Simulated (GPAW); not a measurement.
**Ti4S5 in GPAW: the effect of functional**

Slab: Ti4S5, a slab with vacuum.

```
S Ti
1.0
     3.26717    0.00000    0.00000
    -1.63359    2.82945    0.00000
     0.00000    0.00000   27.86825
S Ti
5 4
Direct
  0.00000 0.00000 0.26912
  0.00000 0.00000 0.38456
  0.00000 0.00000 0.50000
  0.00000 0.00000 0.61544
  0.00000 0.00000 0.73088
  0.66667 0.33333 0.32684
  0.66667 0.33333 0.44228
  0.66667 0.33333 0.55772
  0.66667 0.33333 0.67316
```

The cell isn't the ideal one: the (0 0 1) slab of TiS, cut from the database cell, not relaxed.

Alike in all runs:

| Quantity | Value |
| --- | --- |
| Program | GPAW 26.7.0 |
| Task | single point |
| Cutoff | 450 eV |
| Basis | pw |
| k mesh | 9 × 9 × 1 |
| Occupations | fermi-dirac, width 0.05 eV |
| Spin | no spin polarisation |

```csv
functional,potentials or basis,largest force (eV/Å),work function (eV)
LDA,the program's PAW data sets (release 1.2.1) made for this functional,2.03,6.30
PBE,GPAW PAW data sets (gpaw-data 1.2.1),2.10,6.07
PBEsol,PAW data sets generated in the run's folder for this functional,2.02,6.11
RPBE,the program's PAW data sets (release 1.2.1) made for this functional,2.13,5.97
vdW-DF-cx,GPAW PAW data sets (gpaw-data 1.2.1),2.03,6.19
BEEF-vdW,GPAW PAW data sets (gpaw-data 1.2.1),?,?
revPBE,the program's PAW data sets (release 1.2.1) made for this functional,2.12,5.97
WC,PAW data sets generated in the run's folder for this functional,2.04,6.10
```

Question: What does the run with functional BEEF-vdW give?

Answer: Largest force 2.13 eV/Å; work function 6.40 eV.

Caveats: the PAW data sets were made with another functional, which shifts forces and pressure a little (some runs).

Run times: 8 timed runs behind this (inputs of 9 atoms) took 2.2 to 3.4 min of wall time each (median 2.3 min), on one thread of Arm Neoverse V1. Among them: LDA single point, 2.2 min; vdW-DF-cx single point, 2.3 min; revPBE single point, 2.3 min; PBE single point, 2.3 min; BEEF-vdW single point, 2.6 min; RPBE single point, 3.4 min. This isn't a like-for-like benchmark. The hosts were shared, so the times are rough.
